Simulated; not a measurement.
**How much do the gradients of PH3O4 depend on the method?**

Cell: a Materials Project structure (computed, not necessarily an observed phase), taken as it stands.

Space group P2_1/c (No. 14); a = 5.8960, b = 4.9598, c = 11.1034 Å, β = 96.64°.

```csv
site,Wyckoff,site symmetry,x,y,z
H1,4e,1,0.2373,0.9548,0.0103
H5,4e,1,0.8583,0.4445,0.1734
H9,4e,1,0.4663,0.6030,0.1819
P,4e,1,0.2036,0.2858,0.1406
O17,4e,1,0.2711,0.1480,0.0220
O21,4e,1,0.9378,0.3135,0.1197
O25,4e,1,0.2871,0.1330,0.2556
O29,4e,1,0.3063,0.5753,0.1366
```

One atom of each set is listed.

First run. Computed with an electronic-structure code: DFT, PBE, plane waves and PAW, scalar-relativistic, 420 eV cutoff, Γ-centred 4×5×2 k-points, Fermi–Dirac smearing 0.02 eV.

```
site  V_zz (10²¹ V/m²)     η
  H1              3.64  0.08
  H5              2.11  0.16
  H9              2.21  0.12
   P             -1.97  0.21
 O17             13.36  0.76
 O21             11.79  0.80
 O25              8.96  0.49
 O29             11.73  0.75
```

Second run. The same atoms and settings, except that the gradients are read without the response of the frozen cores to their surroundings (frozen_core: stored), which the first run includes.

Task: Given the first result, estimate the second.

Result: 

```csv
site,V_zz,η,change of V_zz
H1,3.64,0.08,0.00
H5,2.11,0.16,0.00
H9,2.21,0.12,0.00
P,-2.08,0.22,-0.11
O17,13.73,0.76,+0.37
O21,12.12,0.80,+0.33
O25,9.25,0.49,+0.29
O29,12.07,0.75,+0.34
```

The largest change of V_zz is on O17, from 13.36 to 13.73. In per cent, |V_zz| changes by 0 on H, +6 on P, +3 on O (all sites that start above 0.5).

The largest force is 0.3 eV/Å, so the atoms aren't at the calculated equilibrium and relaxing them would move these values.

Run times: of two timed runs behind this (inputs of 32 atoms), the shorter took 63 s of wall time and the longer 66 s, on one thread of Arm Neoverse V1. Launch command: `dft run input.yaml --threads 1 --pin off --max-ram 2560MiB --backend cpu --events-out ev --progress --plain --runs-dir out`. The hosts were shared, and the program was a development build.
